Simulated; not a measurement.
The system is HfPbO3.

```xyz
5
Lattice="4.1555 0.0000 0.0000 0.0000 4.1555 0.0000 0.0000 0.0000 4.1555" Properties=species:S:1:pos:R:3 pbc="T T T"
Pb    0.0000    0.0000    0.0000
Hf    2.0777    2.0777    2.0777
O     2.0777    2.0777    0.0000
O     2.0777    0.0000    2.0777
O     0.0000    2.0777    2.0777
```

The cell comes from a database or a generator and needn't be the stable form of this composition.

Base run:

| Property | Result |
| --- | --- |
| Program | unnamed code |
| Functional | PBEsol |
| Potentials or basis | built-in PAW |
| Cutoff | 420 eV (not typed: the program's choice for these potentials) |
| k mesh | 7 × 7 × 7 |
| Occupations | fermi-dirac, width 0.05 eV |
| Spin | no spin polarisation |
| Hubbard terms | Hf d U = 4 eV |

Its results: band gap on the k mesh 2.56 eV, indirect (least direct gap 2.70 eV); pressure -2.0 GPa.

The run is repeated on the same cell with these changes: hubbard terms from Hf d U = 4 eV to Hf d U = 5 eV. What comes out?

Band gap on the k mesh 2.54 eV, indirect (least direct gap 2.69 eV); pressure -1.3 GPa.

Caveats: odd divisions of the mesh miss points on the zone boundary, where band edges often lie, so the gap on the mesh can be too wide; spin-orbit coupling is left out, which as a rule narrows the gap of such compounds by several tenths of an eV; the PAW data sets come from PBE, with cores solved anew for the run's functional, which leaves a small shift of forces and pressure.

A k mesh can miss the band edges.

Cost: two timed runs behind this (inputs of 5 atoms) took 7.3 s of wall time each, on 2 threads of Arm Neoverse V2. Launch command: `dft run input.yaml --threads 2 --pin off --max-ram 5632MiB --backend cpu --events-out ev --progress --plain --runs-dir out`. The hosts were shared with other jobs. The program was a development build.
